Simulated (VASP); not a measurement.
Write the native input for VASP 6.6.1 that does the following.

| Property | Result |
| --- | --- |
| Task | relaxation of cell and atoms |
| Functional | PBE |
| Potentials or basis | VASP PAW PBE potentials, release 64 (Zn, S) |
| Cutoff | 520 eV |
| k mesh | 8 × 8 × 5 |
| Occupations | gaussian, width 0.1 eV |
| Spin | no spin polarisation |
| Further INCAR settings | ALGO = Normal; EDIFF = 1e-07; IBRION = 2; POTIM = 0.3; EDIFFG = -0.005; NSW = 60; ISIF = 3 |

The structure of ZnS lies in POSCAR:

```
ZnS                                     
1.0
    3.8472554486      0.0000000000      0.0000000000
   -1.9236277243      3.3318209494     -0.0000000000
    0.0000000000      0.0000000000      6.3095948793
  Zn              S             
     2     2
Direct
     0.3333333300000021    0.6666666699999979    0.0052621531294097
     0.6666666699999979    0.3333333300000021    0.5052621531294097
     0.3333333300000021    0.6666666699999979    0.3797378468705884
     0.6666666699999979    0.3333333300000021    0.8797378468705883
```

One way to write it, as run:

INCAR

```
SYSTEM = ZnS
  ALGO = Normal
  EDIFF = 1E-7
  EDIFFG = -0.005
  ENCUT = 520
  GGA = PE
  IBRION = 2
  ISIF = 3
  ISMEAR = 0
  LASPH = .TRUE.
  LCHARG = .FALSE.
  LREAL = .FALSE.
  LWAVE = .FALSE.
  NELM = 120
  NSW = 60
  POTIM = 0.3
  PREC = Accurate
  SIGMA = 0.1
```

KPOINTS

```
k-points
0
G
  8 8 5
  0 0 0
```

Potentials or basis: VASP PAW PBE potentials, release 64 (Zn, S).

The run is started by

```bash
$ cat potpaw_PBE.64/Zn/POTCAR potpaw_PBE.64/S/POTCAR > POTCAR
$ mpirun -np 1 vasp_std > vasp.out
```

It gave:

The pressure after relaxing is 0.0 GPa and the band gap on the k mesh is 2.07 eV, direct.

Caveat: the relaxation stopped at its first step, so nothing moved.

Wall time 39 s on 1 thread of Intel(R) Xeon(R) 6975P-C (Granite Rapids), on a shared host, peak memory 0.21 GiB.
